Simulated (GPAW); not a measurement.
SrNbO3:

```
Nb Sr O
1.0
     4.06969    0.00000    0.00000
     0.00000    4.06969    0.00000
     0.00000    0.00000    4.06969
Nb Sr O
1 1 3
Direct
  0.00000 0.00000 0.00000
  0.50000 0.50000 0.50000
  0.50000 0.00000 0.00000
  0.00000 0.00000 0.50000
  0.00000 0.50000 0.00000
```

The cell comes from a database or a generator and needn't be the stable form of this composition.

| Quantity | Value |
| --- | --- |
| Program | GPAW 26.7.0 |
| Task | relaxation of cell and atoms |
| Functional | PBEsol |
| Dispersion | D3 |
| Potentials or basis | PAW data sets generated in the run's folder for this functional |
| Cutoff | 800 eV |
| Basis | pw |
| k mesh | 6 × 6 × 6 |
| Occupations | fermi-dirac, width 0.05 eV |
| Spin | no spin polarisation |

At the start: pressure -8.6 GPa; volume 13.48 Å³/atom.

**Question.** How do energy, volume and symmetry change on relaxing?

**Answer.** Over 4 steps the energy falls by 18.4 meV/atom and the volume is 12.81 Å³/atom (-5.0 %); space group Pm-3m (No. 221, to 0.05 Å).

Step by step:
```csv
step,energy change (eV),largest force (eV/Å),pressure (GPa),volume (Å³)
1,0.0000,0.0000,-8.56,67.40
2,-0.0208,0.0000,-7.63,66.99
3,-0.0915,0.0000,0.53,63.86
4,-0.0920,0.0000,-0.03,64.05
```

Final structure:
```yaml
crystal:
  lattice:
    - [4.00112, 0.00000, 0.00000]
    - [0.00000, 4.00112, 0.00000]
    - [0.00000, 0.00000, 4.00112]
  atoms:
    - { symbol: Nb, position: [0.00000, 0.00000, 0.00000] }
    - { symbol: Sr, position: [0.50000, 0.50000, 0.50000] }
    - { symbol: O, position: [0.50000, 0.00000, 0.00000] }
    - { symbol: O, position: [0.00000, 0.00000, 0.50000] }
    - { symbol: O, position: [0.00000, 0.50000, 0.00000] }
```

Caveat: the real-space grid changes only in steps as the cell moves; an odd number of electrons without spin polarisation forces a metal; a magnetic or distorted state may lie lower; pairwise dispersion overbinds metals, which lowers pressure and volume.

The PBEsol+D3 cell relaxation behind this (5 atoms in its input) took 2.3 min of wall time on one thread of Arm Neoverse V2. The host was shared with other jobs.
